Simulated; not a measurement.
**How much do the gradients of ZrO2 depend on the method?**

Cell: a refined structure from the COD whose atoms were relaxed with PBE, the cell held.

```cif
data_ZrO2
_symmetry_space_group_name_H-M 'P2_1/c'
_symmetry_Int_Tables_number 14
_cell_length_a 5.0590
_cell_length_b 5.2097
_cell_length_c 5.1763
_cell_angle_alpha 90.000
_cell_angle_beta 98.276
_cell_angle_gamma 90.000
loop_
_atom_site_label
_atom_site_type_symbol
_atom_site_symmetry_multiplicity
_atom_site_Wyckoff_symbol
_atom_site_fract_x
_atom_site_fract_y
_atom_site_fract_z
Zr Zr 4 e 0.2768 0.0398 0.2111
O5 O 4 e 0.0854 0.3647 0.3166
O9 O 4 e 0.4449 0.7606 0.4859
```

One atom of each set is listed.

First run. All values are calculated (DFT, PBE, plane waves and PAW, scalar-relativistic, 420 eV cutoff, Γ-centred 4×4×4 k-points, Fermi–Dirac smearing 0.02 eV), not measured.

| site | V_zz (10²¹ V/m²) | η |
| --- | --- | --- |
| Zr | 7.38 | 0.33 |
| O5 | 1.54 | 0.90 |
| O9 | -1.40 | 0.58 |

Second run. The same atoms and settings, except that the functional is r2SCAN and the cutoff is 500 eV.

Question: Given the first result, estimate the second.

Answer: 

```tsv
site	V_zz	η	change of V_zz
Zr	7.48	0.33	+0.10
O5	1.54	0.96	0.00
O9	-1.47	0.55	-0.07
```

The largest change of V_zz is on Zr, from 7.38 to 7.48. In per cent, |V_zz| changes by +1 on Zr, 0 to +5 on O (all sites that start above 0.5).

Without spin–orbit coupling (the program notes it for Zr) the gradients can shift by some per cent, and by up to a factor of two, as the program warns.
For the first run: At this cell the PBE pressure is 11 GPa, so with PBE the cell would grow if it were relaxed. The entry's cell may itself be off.
For the second run: At this cell the r2SCAN pressure is 7 GPa, so with r2SCAN the cell would grow if it were relaxed.

Timing: of two timed runs behind this (inputs of 12 atoms), the shorter needed 43 s of wall time and the longer 45 s, on one thread of Arm Neoverse V2. Launch command: `dft run input.yaml --threads 1 --pin off --max-ram 2560MiB --backend cpu --events-out ev --progress --plain --runs-dir out`. The hosts were shared, and the program was a development build.
